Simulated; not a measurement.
Input, command and steps of a relaxation.

```yaml
crystal:
  lattice:
    - [-2.026052, 2.026052, 3.801072]
    - [2.026052, -2.026052, 3.801072]
    - [2.026052, 2.026052, -3.801072]
  atoms:
    - { symbol: Li, position: [0.75, 0.25, 0.5] }
    - { symbol: Li, position: [0.25, 0.75, 0.5] }
    - { symbol: Li, position: [0.5, 0.5, 0.0] }
    - { symbol: Au, position: [0.0, 0.0, 0.0] }
basis:
  ecutwfc: 420
kpoints:
  mp_grid: { grid: [12, 12, 12] }
hamiltonian:
  xc: pbe
scf:
  occupations: { method: gaussian, width: 0.1 }
output:
  forces: true
  stress: true
  eigenvalues: true
  write_density: true
  write_potential: true
  elf: true
  volumetric_format: npy
relax:
  adjacent_minimum: "off"
  f_tol: 0.02
  max_steps: 70
  cell: { stress_tol: 0.1 }
```

```bash
dft run input.yaml --threads 2 --pin off --max-ram 5120MiB --backend cpu --events-out ev --progress --plain --runs-dir out
```

Computed with DFT PBE, scalar-relativistic, plane waves, PAW.

Of 8 frames 8 are shown, positions in Å and forces in eV/Å; the SCF threshold varies from step to step. Steps run on the plane waves of an earlier cell, with a Pulay correction in the pressure. The basis is chosen afresh for the last frame, the zero of the energies, and can be on the way; energy and pressure step there, also at an unchanged geometry.

```xyz
4
Lattice="-2.0261 2.0261 3.8011 2.0261 -2.0261 3.8011 2.0261 2.0261 -3.8011" Properties=species:S:1:pos:R:3:forces:R:3 pbc="T T T" step=1 free_energy_over_end_meV_per_atom=2.49 pressure_GPa=-0.03
Li    0.0000    2.0261    1.9005    0.0000    0.0000    0.0000
Li    2.0261    0.0000    1.9005    0.0000    0.0000    0.0000
Li    0.0000    0.0000    3.8011    0.0000    0.0000    0.0000
Au    0.0000    0.0000    0.0000    0.0000    0.0000    0.0000
4
Lattice="-2.0351 2.0351 3.7655 2.0351 -2.0351 3.7655 2.0351 2.0351 -3.7655" Properties=species:S:1:pos:R:3:forces:R:3 pbc="T T T" step=2 free_energy_over_end_meV_per_atom=1.85 pressure_GPa=-0.01
Li    0.0000    2.0351    1.8827    0.0000    0.0000    0.0000
Li    2.0351    0.0000    1.8827    0.0000    0.0000    0.0000
Li    0.0000    0.0000    3.7655    0.0000    0.0000    0.0000
Au    0.0000    0.0000    0.0000    0.0000    0.0000    0.0000
4
Lattice="-2.0847 2.0847 3.5809 2.0847 -2.0847 3.5809 2.0847 2.0847 -3.5809" Properties=species:S:1:pos:R:3:forces:R:3 pbc="T T T" step=3 free_energy_over_end_meV_per_atom=0.21 pressure_GPa=0.07
Li    0.0000    2.0847    1.7904    0.0000    0.0000    0.0000
Li    2.0847    0.0000    1.7904    0.0000    0.0000    0.0000
Li    0.0000    0.0000    3.5809    0.0000    0.0000    0.0000
Au    0.0000    0.0000    0.0000    0.0000    0.0000    0.0000
4
Lattice="-2.0918 2.0918 3.5740 2.0918 -2.0918 3.5740 2.0918 2.0918 -3.5740" Properties=species:S:1:pos:R:3:forces:R:3 pbc="T T T" step=4 free_energy_over_end_meV_per_atom=0.18 pressure_GPa=-0.10
Li    0.0000    2.0918    1.7870    0.0000    0.0000    0.0000
Li    2.0918    0.0000    1.7870    0.0000    0.0000    0.0000
Li    0.0000    0.0000    3.5740    0.0000    0.0000    0.0000
Au    0.0000    0.0000    0.0000    0.0000    0.0000    0.0000
4
Lattice="-2.1066 2.1066 3.5216 2.1066 -2.1066 3.5216 2.1066 2.1066 -3.5216" Properties=species:S:1:pos:R:3:forces:R:3 pbc="T T T" step=5 free_energy_over_end_meV_per_atom=0.03 pressure_GPa=-0.07
Li    0.0000    2.1066    1.7608    0.0000    0.0000    0.0000
Li    2.1066    0.0000    1.7608    0.0000    0.0000    0.0000
Li    0.0000    0.0000    3.5216    0.0000    0.0000    0.0000
Au    0.0000    0.0000    0.0000    0.0000    0.0000    0.0000
4
Lattice="-2.1120 2.1120 3.4975 2.1120 -2.1120 3.4975 2.1120 2.1120 -3.4975" Properties=species:S:1:pos:R:3:forces:R:3 pbc="T T T" step=6 free_energy_over_end_meV_per_atom=-0.01 pressure_GPa=-0.01
Li    0.0000    2.1120    1.7487    0.0000    0.0000    0.0000
Li    2.1120    0.0000    1.7487    0.0000    0.0000    0.0000
Li    0.0000    0.0000    3.4975    0.0000    0.0000    0.0000
Au    0.0000    0.0000    0.0000    0.0000    0.0000    0.0000
4
Lattice="-2.1156 2.1156 3.4853 2.1156 -2.1156 3.4853 2.1156 2.1156 -3.4853" Properties=species:S:1:pos:R:3:forces:R:3 pbc="T T T" step=7 free_energy_over_end_meV_per_atom=-0.01 pressure_GPa=0.00
Li    0.0000    2.1156    1.7427    0.0000    0.0000    0.0000
Li    2.1156    0.0000    1.7427    0.0000    0.0000    0.0000
Li    0.0000    0.0000    3.4853    0.0000    0.0000    0.0000
Au    0.0000    0.0000    0.0000    0.0000    0.0000    0.0000
4
Lattice="-2.1156 2.1156 3.4853 2.1156 -2.1156 3.4853 2.1156 2.1156 -3.4853" Properties=species:S:1:pos:R:3:forces:R:3 pbc="T T T" step=8 free_energy_over_end_meV_per_atom=0.00 pressure_GPa=-0.01
Li    0.0000    2.1156    1.7427    0.0000    0.0000    0.0000
Li    2.1156    0.0000    1.7427    0.0000    0.0000    0.0000
Li    0.0000    0.0000    3.4853    0.0000    0.0000    0.0000
Au    0.0000    0.0000    0.0000    0.0000    0.0000    0.0000
```

Time: 42 s on 2 threads of Arm Neoverse V1 (shared host), peak memory 0.47 GiB.

Spin–orbit coupling is left out, which can shift energies with elements as heavy as these.